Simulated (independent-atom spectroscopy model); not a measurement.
k-ratios are calculated against notional pure-element standards by Monte Carlo with 8000 tracks; absorption is included, secondary fluorescence is not, and H to Be give no line.

Question: At 20 keV and take-off angle 40° a compound of density 5.012 g/cm³ gives the k-ratios Pd Lα 0.326, Br Lα 0.489. It holds only these elements. What is its simplest formula?

Answer: The composition follows by iterating the matrix correction: PdBr₂, with mass fractions Pd 40.0 %, Br 60.0 %. The matrix corrections, mass fraction over k-ratio, are Pd 1.23, Br 1.23; the escaping fractions of the generated X-rays are Pd 0.67, Br 0.52.

Run: 0.94 s of CPU time on 1 thread of Intel(R) Xeon(R) Processor @ 2.60GHz (shared host), peak memory 0.87 GiB. The time includes the standards where they had not yet been cached.
